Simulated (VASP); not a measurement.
Fe: single point with PBEsol

The system is Fe.

```
CELL_PARAMETERS angstrom
2.42918 0.00000 0.00000
-1.21459 2.10373 0.00000
0.00000 0.00000 3.84089
ATOMIC_POSITIONS crystal
Fe 0.33333 0.66667 0.25000
Fe 0.66667 0.33333 0.75000
```

This isn't the form of Fe at room conditions, which is bcc.

```
Program             : VASP 6.6.1
Task                : single point
Functional          : PBEsol
Potentials or basis : VASP PAW PBE potentials, release 64 (Fe)
Cutoff              : 520 eV
k mesh              : 21 × 21 × 12
Occupations         : gaussian, width 0.1 eV
Spin                : no spin polarisation
```

```yaml
Pressure: -0.3 GPa
Band_gap_on_the_k_mesh: none (metal or under the smearing width)
```

Stress tensor (GPa, compression positive):
```
-0.23  0.00  0.00
 0.00 -0.23  0.00
 0.00  0.00 -0.40
```

Levels at points of the mesh, in eV from the Fermi level:
```
           k point  band 4  band 5  band 6  band 7  band 8  band 9  band 10  band 11  band 12  band 13
(0.00, 0.00, 0.00)   -1.75   -1.61   -1.25   -1.25   -0.89   -0.89     0.53     0.76     0.76     9.14
(0.00, 0.00, 0.50)   -2.19   -1.87   -1.87   -1.87   -1.87    0.35     0.35     0.35     0.35    17.60
```

Run time: 57 s on 1 thread of Intel(R) Xeon(R) 6975P-C (Granite Rapids), on a shared host, peak memory 0.19 GiB.

Caveat: the PAW data sets were made with another functional, which shifts forces and pressure a little; the run has no spin polarisation. Spin polarisation is off, so any magnetic state and its effect on volume and gap are missing.
